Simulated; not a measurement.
P on a Si site in Si

Method: DFT PBE, scalar-relativistic, plane waves, PAW. Settings: 420 eV cutoff, 2×2×2 k-mesh, Gaussian smearing of 0.01 eV, collinear spin in charge 0 alone.

Host crystal, relaxed:

```
CELL_PARAMETERS angstrom
0.00000 2.73505 2.73505
2.73505 0.00000 2.73505
2.73505 2.73505 0.00000
ATOMIC_POSITIONS crystal
Si 0.75000 0.75000 0.75000
Si 0.50000 0.50000 0.50000
```

Supercell of 54 atoms, rows in host cell vectors: 0 3 0; 0 0 3; 3 0 0. Atoms relax at the host's cell from a start displaced at random by 0.06 Å near the defect, so other minima may exist. The cell is small, so energies carry finite-size errors of tenths of an eV. The host's Kohn–Sham gap is 0.61 eV. Atoms are taken from and returned to the elements' standard states. Charged cells are corrected for image charges with the computed static dielectric tensor (mean 13.0) and aligned with the host's potential at far atoms (alignment terms reach 0.00 eV; the program doubts the alignment in some charges, where it is up to 0.00 eV). No band-filling term is added, and the Fermi level counts from the host's valence band top.

Starting moments were lost in some runs.

Defect: P on a Si site at (0.750, 0.750, 0.750) of the host cell.

Problem. What is the formation energy of the neutral defect?

Solution. 0.22 eV.

Problem. Does the neutral defect carry a moment, and how do its surroundings relax?

Solution. It changes the cell's moment by 0.71 μB (a fraction, from partly filled bands). The nearest neighbours before are 4 Si at 2.37 Å; after relaxation the atoms near the site are 4 Si at 2.37 Å; the largest move is 0.02 Å.

Problem. Charges +1, 0 were computed. Which is stable where in the gap?

Solution. Among the charges computed the stable one is +1 at the valence band top, changing to 0 at 0.50 eV. In charge 0 the cell has partly filled bands: a level of the defect may be part filled, the carrier may sit in the host's bands, or levels may cross between the k points, so transitions that involve it are doubtful. Levels between neighbouring charges: (+1/0) 0.50 eV.

Cost: 3 runs of about 35 core-minutes in all, on Intel Xeon Platinum 8259CL (Skylake/Cascade Lake) (shared hosts).